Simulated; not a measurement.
# LaNiC2: equation of state with RPBE

Crystal: LaNiC2.

```
CELL_PARAMETERS angstrom
3.99680 0.00000 0.00000
0.00000 2.26940 3.05973
0.00000 -2.26940 3.05973
ATOMIC_POSITIONS crystal
La 0.00000 0.00054 0.00054
Ni 0.50000 0.61158 0.61158
C 0.50000 0.15180 0.45108
C 0.50000 0.45108 0.15180
```

The cell is a database's computed one.

| Item | Value |
| --- | --- |
| Program | unnamed code |
| Task | equation of state |
| Functional | RPBE |
| Potentials or basis | built-in PAW |
| Cutoff | 420 eV |
| Density cutoff | 1680 eV |
| k mesh | 7 × 7 × 7 |
| Occupations | fermi-dirac, width 0.05 eV |
| Spin | collinear spin, ferromagnetic start |
| Starting moments | [0.0, 1.0, 0.0, 0.0] μB |

```
Equilibrium volume                        : 14.32 Å³/atom
Bulk modulus at fixed shape and positions : 145 GPa
Pressure derivative of the bulk modulus   : 4.2
```

Energy against volume, from the lowest point:
| volume (Å³/atom) | energy (meV/atom) |
| --- | --- |
| 13.044 | 59.70 |
| 13.321 | 35.05 |
| 13.599 | 17.40 |
| 13.876 | 6.07 |
| 14.154 | 0.46 |
| 14.431 | 0.00 |
| 14.709 | 4.21 |

All runs of the series together: 82 s on 2 threads of AMD EPYC 7B13 (Zen 3), with other jobs on the host.

Caveat: the potentials were made for another functional, which shifts forces and pressure; the cell was scaled at fixed shape and fractional positions, which overstates the stiffness of a crystal with free parameters, most of all of layers and chains. The run has no spin-orbit coupling, so splittings on La are missing.
